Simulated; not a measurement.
Two states of MgCu$_{2}$O$_{3}$

```
Mg Cu O
1.0
     4.02972    0.00000    0.00000
     0.00000    9.41948    0.00000
     0.00000    0.00000    3.21371
Mg Cu O
2 4 6
Direct
  0.25000 0.25000 0.36900
  0.75000 0.75000 0.63100
  0.75000 0.08600 0.82000
  0.75000 0.41400 0.82000
  0.25000 0.91400 0.18000
  0.25000 0.58600 0.18000
  0.75000 0.25000 0.45300
  0.25000 0.75000 0.54700
  0.25000 0.09400 0.86900
  0.25000 0.40600 0.86900
  0.75000 0.90600 0.13100
  0.75000 0.59400 0.13100
```

The numbers come from plane-wave PAW DFT: PBE, with U_eff = 5.54 eV on Cu d (all-electron-ortho-atomic projectors), 420 eV, 5×2×6 Γ-centred k points, fermi-dirac occupations (width 0.1 eV). Nothing was relaxed.

State A: Cu3 down, Cu4 down, Cu5 down, Cu6 down (collinear spin). State B: Cu3 up, Cu4 down, Cu5 up, Cu6 down (collinear spin).

Question: Which state is lower, and how do they differ?

Answer: State A is lower by 0.9 meV an atom at zero smearing. So small a gap isn't resolved on this mesh where a state is a metal.

```json
{"state": "A", "free energy (meV/atom)": "0.0", "largest moment in a small sphere (μB)": "0.62", "net moment (μB/cell)": "3.80", "gap on mesh (eV)": "metal", "pressure (GPa)": "3.0", "largest force (eV/Å)": "0.39"}
{"state": "B", "free energy (meV/atom)": "1.3", "largest moment in a small sphere (μB)": "0.62", "net moment (μB/cell)": "0.00", "gap on mesh (eV)": "0.36", "pressure (GPa)": "3.0", "largest force (eV/Å)": "0.39"}
```

Origin: a database entry at a rescaled volume. Caveats: the k mesh is coarse if the cell is a metal; an odd or shifted mesh can miss the band edges, so this level's true gap may be smaller.

Time and hardware: of two timed runs behind this (inputs of 12 atoms), the shorter took 77 s of wall time and the longer 82 s, on 2 threads (processor not recorded). The program was a development build.
